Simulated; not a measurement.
**An input for MnO**

The cell (2 atoms) is MnO as a measured crystal structure (space group Fm-3m). The computed pressure is over 10 GPa in size, so the cell is far from the computed equilibrium volume. Source: COD entry 1514229; the sample's temperature and pressure aren't taken into account, and it need not be the stable phase.

Computed with DFT, PBE, PAW, plane waves, scalar-relativistic.

```yaml
crystal:
  lattice:
    - [0.0, 2.222, 2.222]
    - [2.222, 0.0, 2.222]
    - [2.222, 2.222, 0.0]
  atoms:
    - { symbol: Mn, position: [0.0, 0.0, 0.0] }
    - { symbol: O, position: [0.5, 0.5, 0.5] }
hamiltonian:
  xc: pbe
  pseudopotentials: { kind: paw }
basis:
  ecutwfc: 420
kpoints:
  mp_grid: { grid: [8, 8, 8] }
scf:
  occupations: { method: fixed }
  lower_state_search: "off"
  max_iter: 100
output:
  forces: true
  stress: true
```

A semilocal functional without U tends to delocalise d and f electrons, and can give a metal where the real compound is an insulator. Spin is off, though the compound may be magnetic.

Launched as:
```sh
dft run input.yaml --threads 2 --pin off --max-ram 5120MiB --backend cpu --events-out ev --progress --plain --runs-dir out
```

Machine: 2 threads of Intel(R) Xeon(R) Platinum 8259CL CPU @ 2.50GHz (Skylake/Cascade Lake), with other jobs on the host.

**Question.** Does the program run this input?

**Answer.** No, it refuses it: inconsistent input (scf.occupations.method, magnetization): a σ = 0 step fill (method: fixed, or a smearing width below the step floor) cannot realise an odd electron count (21) without a locked total moment — the per-k integer fill puts the same N_el/2 bands in each spin channel; set magnetization.spin_polarized: true with magnetization.spin_locking.lock_magnetization: hard and an odd magnetization.initial_magnetization (the unpaired electron then fills one channel), or use a smearing method with a finite width, such as fermi_dirac

**Question.** What has to change?

**Answer.** The setting at fault is “fixed occupations”: with Fermi–Dirac smearing of 0.05 eV and the automatic number of bands the same cell converges in 6 iterations, with no gap on the k-mesh. Changes that cure it: Fermi–Dirac smearing of 0.1 eV (6 iterations, free energy shifted by -45.6 meV/atom, zero-width estimate shifted by -4.6 meV/atom, pressure -32.7 GPa against -33.8).
